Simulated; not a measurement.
Here is a calculation.

File input.yaml:

```yaml
crystal:
  lattice:
    - [5.12, 0.0, 0.0]
    - [0.0, 5.12, 0.0]
    - [0.0, 0.0, 5.12]
  atoms:
    - { symbol: Sn, position: [0.0, 0.0, 0.0] }
    - { symbol: Sr, position: [0.5, 0.5, 0.0] }
    - { symbol: Sr, position: [0.5, 0.0, 0.5] }
    - { symbol: Sr, position: [0.0, 0.5, 0.5] }
    - { symbol: O, position: [0.5, 0.5, 0.5] }
hamiltonian:
  xc: revpbe
  pseudopotentials: { kind: paw }
  dispersion: d3bj
kpoints:
  mp_grid: { grid: [5, 5, 5] }
scf:
  occupations: { method: fermi_dirac, width: 0.05 }
output:
  forces: true
  stress: true
relax:
  f_tol: 0.01
  max_steps: 40
  cell: { stress_tol: 0.05 }
```

Potentials or basis: built-in PAW.

Run with:

```sh
$ dft run input.yaml --threads 2 --pin off --max-ram 5632MiB --backend cpu --events-out ev --progress --plain --runs-dir out
```

(1) Estimate the space group after relaxing (to 0.05 Å).

(2) Predict the relaxed cell.

(3) Estimate the relaxed volume.

Answers

(1) Pm-3m (No. 221).

(2) a = 5.108 Å, b = 5.108 Å, c = 5.108 Å, α = 90.00°, β = 90.00°, γ = 90.00°.

(3) 26.66 Å³/atom.

Caveat: the PAW data sets come from PBE, with cores solved anew for the run's functional, which leaves a small shift of forces and pressure.

Run time: the revPBE+D3(BJ) cell relaxation behind this (5 atoms in its input) took 12 s on 2 threads of Intel Xeon at 2.5 GHz (Skylake/Cascade Lake), with a peak memory of 0.43 GiB. The host was shared, and the program was a development build.
